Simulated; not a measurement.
## ZrH: what symmetry allows forces and stress to be

```yaml
crystal:
  lattice:
    - [-1.64391, 1.64391, 2.50440]
    - [1.64391, -1.64391, 2.50440]
    - [1.64391, 1.64391, -2.50440]
  atoms:
    - { symbol: Zr, position: [0.02737, 0.00000, 0.02737] }
    - { symbol: H, position: [0.75000, 0.25000, 0.50000] }
```

Computed with an electronic-structure code, DFT PBE, scalar-relativistic, plane waves, PAW.

Settings: cutoff 420 eV, Γ-centred mesh 16×16×16 on the computed 2-atom cell, Gaussian smearing of 0.10 eV; no spin polarisation.

This distorted cell has space group Cm, with 2 operations.

Question: Without a calculation: in which directions can each atom feel a force?

Answer: A force must be left unchanged by every operation that keeps its atom in place, so it lies in the space that those operations leave fixed. Atoms that the group maps onto each other feel forces of one size.
```tsv
atom	site symmetry	operations at the site	equivalent to atom	allowed force (Cartesian)
Zr1	m	2	1	in the plane normal to (1.00, 0.00, 0.00)
H2	m	2	2	in the plane normal to (1.00, 0.00, 0.00)
```

That leaves 4 independent force components of 6, tied by 2 conditions that the forces sum to zero, so 2 remain. A relaxation in this cell that keeps the symmetry moves the atoms in these directions alone.

Question: And the stress tensor?

Answer: It must be invariant under the point group, which leaves 4 independent components: xz, xy vanish.

Question: Do the computed values obey this?

Answer: Yes. Forces (eV/Å):
```
Zr1  0.000 -0.406 -0.069
H2   0.000  0.406  0.069
```

Stress (GPa, compression positive, xx yy zz yz xz xy): -1.03 -0.43 -0.94 2.48 0.00 0.00. The program imposes the same operations on density, forces and stress, so this confirms the analysis and is no independent test of the calculation.

The PBE single point behind this (2 atoms in its input) took 40 s of wall time on one thread (processor not recorded). The program was a development build.
